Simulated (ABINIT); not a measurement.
The system is CaCl2.

```
Ca Cl
1.0
     6.40524    0.00000    0.00000
     0.00000    6.40524    0.00000
     0.00000    0.00000    4.18433
Ca Cl
2 4
Cartesian
  0.0000 0.0000 0.0000
  3.2026 3.2026 2.0922
  1.2605 5.1447 2.0922
  1.9421 1.9421 0.0000
  5.1447 1.2605 2.0922
  4.4631 4.4631 0.0000
```

The cell comes from a database or a generator and needn't be the stable form of this composition.

| Quantity | Value |
| --- | --- |
| Program | ABINIT 10.8.3 (patched build) |
| Task | single point |
| Functional | PBE |
| Potentials or basis | JTH PAW PBE v2.0 |
| Cutoff | 680 eV |
| k mesh | 4 × 4 × 7 |
| Occupations | fermi-dirac, width 0.05 eV |
| Spin | no spin polarisation |

On this cell: pressure 0.6 GPa; largest force 0.005 eV/Å; band gap on the k mesh 5.34 eV, direct.

The same run follows on a disturbed copy (atoms moved at random, drawn with an rms of 0.05 Å):

```
CELL_PARAMETERS angstrom
6.40524 0.00000 0.00000
0.00000 6.40524 0.00000
0.00000 0.00000 4.18433
ATOMIC_POSITIONS crystal
Ca 0.00572 0.00793 0.00553
Ca 0.50213 0.50134 0.49156
Cl 0.19380 0.80494 0.49306
Cl 0.31053 0.29752 0.00057
Cl 0.80359 0.19870 0.49867
Cl 0.69658 0.69176 0.99226
```

Question: What changes?

Answer: The energy moves by +2.9 meV/atom; pressure 0.7 GPa; largest force 0.314 eV/Å; band gap on the k mesh 5.36 eV, direct.

Forces in eV/Å, atoms in the order of the input:
```
Ca  -0.198 -0.182 -0.162
Ca  -0.048  0.032  0.089
Cl   0.061 -0.070  0.096
Cl   0.036  0.081 -0.077
Cl   0.043 -0.032  0.054
Cl   0.106  0.171  0.001
```

Stress tensor (GPa, compression positive):
```
0.71 0.05 0.13
0.05 0.67 0.01
0.13 0.01 0.68
```

Caveats: an odd mesh through Γ misses points on the zone boundary, where band edges often lie.

Of two timed runs behind this (PBE single point; inputs of 6 atoms), the shorter needed 5.3 min of wall time and the longer 16 min, on one thread of Intel Xeon Platinum 8175M (Skylake/Cascade Lake). Launch command: `abinit run.abi > log 2>&1`. The hosts were shared with other jobs.
